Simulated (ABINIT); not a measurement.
Crystal: MnPd.

```
Pd Mn
1.0
     2.87700    0.00000    0.00000
     0.00000    2.87700    0.00000
     0.00000    0.00000    3.58500
Pd Mn
1 1
Direct
  0.50000 0.50000 0.50000
  0.00000 0.00000 0.00000
```

Program: ABINIT 10.8.3 (patched build). Alike in all runs: task single point; potentials or basis JTH PAW PBE v2.0; spin collinear, ferromagnetic start; cell as given; k mesh 7 × 7 × 6; cutoff (eV) 844; smearing fermi-dirac 0.05 eV.

Q: Order these runs on this cell by their pressure, lowest first.
A. level LDA
B. level revPBE
C. level BLYP
D. level AM05

A: A (-9.6 GPa), D (-4.2 GPa), B (6.4 GPa), C (10.6 GPa).

Caveats: the PAW data sets were made with another functional, which shifts forces and pressure a little.

Runs at the PBE level aren't shown here.

Timing: 4 timed runs behind this (inputs of 2 atoms) took 2 to 2.9 min of wall time each, on one thread of Intel Xeon 6975P-C (Granite Rapids). The hosts were shared with other jobs.
